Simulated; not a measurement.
A plane-wave DFT run (scalar-relativistic PAW potentials unless the input names others): input and command.

```yaml
crystal:
  lattice:
    - [0.0, 2.801690796, 2.801690796]
    - [2.801690796, 0.0, 2.801690796]
    - [2.801690796, 2.801690796, 0.0]
  atoms:
    - { symbol: Ga, position: [0.0, 0.0, 0.0] }
    - { symbol: As, position: [0.75, 0.75, 0.75] }
basis:
  ecutwfc: 420
kpoints:
  mp_grid: { grid: [12, 12, 12] }
hamiltonian:
  xc: lda
scf:
  occupations: { method: fermi_dirac, width: 0.3 }
  n_extra_bands: 0
  max_iter: 100
output:
  forces: true
  eigenvalues: true
  stress: true
```

```bash
dft run input.yaml --threads 4 --pin off --max-ram 8192MiB --backend cpu --events-out ev --progress --plain --runs-dir out
```

Q: What will the program do with this input?

A: The program refuses it, because of too few bands (scf.n_extra_bands: not typed → 0). Also changed, but not at fault: scf.occupations: {"method": "gaussian", "width": 0.1} → {"method": "fermi_dirac", "width": 0.3}. With the sound run's settings it is accepted.

Abridged log:
```
Error: inconsistent input (scf.n_extra_bands, scf.occupations.method): n_bands = 14 leaves no empty band above the 14 bands per channel that the deck's 28 electrons occupy, and the occupations search for the Fermi level (a smearing at a finite width, or tetrahedra): a level found among occupied bands alone can fill a metal as an insulator; raise scf.n_extra_bands until at least 15 bands are solved (omitted, it auto-derives to 19) (see scf.n_extra_bands in the input reference)
```